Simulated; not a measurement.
Crystal: CsI.

```
Cs I
1.0
     4.56670    0.00000    0.00000
     0.00000    4.56670    0.00000
     0.00000    0.00000    4.56670
Cs I
1 1
Direct
  0.00000 0.00000 0.00000
  0.50000 0.50000 0.50000
```

| Quantity | Value |
| --- | --- |
| Program | unnamed code |
| Task | relaxation of cell and atoms |
| Functional | RPBE |
| Potentials or basis | built-in PAW |
| Cutoff | 420 eV (not typed: the program's choice for these potentials) |
| k mesh | 6 × 6 × 6 |
| Occupations | fermi-dirac, width 0.05 eV |
| Spin | no spin polarisation |

At the start: volume 47.62 Å³/atom.

**Question.** Where does the relaxation end?

**Answer.** It ends after 6 steps and the volume is 57.61 Å³/atom (+21.0 %); space group Pm-3m (No. 221, to 0.05 Å).

The path:
```tsv
step	energy change (eV)	largest force (eV/Å)	volume (Å³)
1	0.0000	0.0000	95.24
2	-0.0569	0.0000	100.85
3	-0.1034	0.0000	111.24
4	-0.1065	0.0000	114.48
5	-0.1066	0.0000	115.21
6	-0.1075	0.0000	115.21
```

Final structure:
```cif
data_structure
_symmetry_space_group_name_H-M 'P 1'
_symmetry_Int_Tables_number 1
_cell_length_a 4.8660
_cell_length_b 4.8660
_cell_length_c 4.8660
_cell_angle_alpha 90.000
_cell_angle_beta 90.000
_cell_angle_gamma 90.000
_cell_volume 115.21
loop_
_atom_site_label
_atom_site_type_symbol
_atom_site_fract_x
_atom_site_fract_y
_atom_site_fract_z
_atom_site_occupancy
Cs1 Cs 0.00000 0.00000 0.00000 1
I1 I 0.50000 0.50000 0.50000 1
```

Caveat: the volume moved by over 15 %; the plane-wave basis is chosen anew once the cell has moved, so the energies of steps on either side of that aren't comparable; the PAW data sets come from PBE, with cores solved anew for the run's functional, which leaves a small shift of forces and pressure.

Time and hardware: the RPBE cell relaxation behind this (2 atoms in its input) took 6.8 s (wall time) on 2 threads of Arm Neoverse V2, with a peak memory of 0.4 GiB. Command: `dft run input.yaml --threads 2 --pin off --max-ram 5632MiB --backend cpu --events-out ev --progress --plain --runs-dir out`. The host was shared with other jobs. The program was a development build.
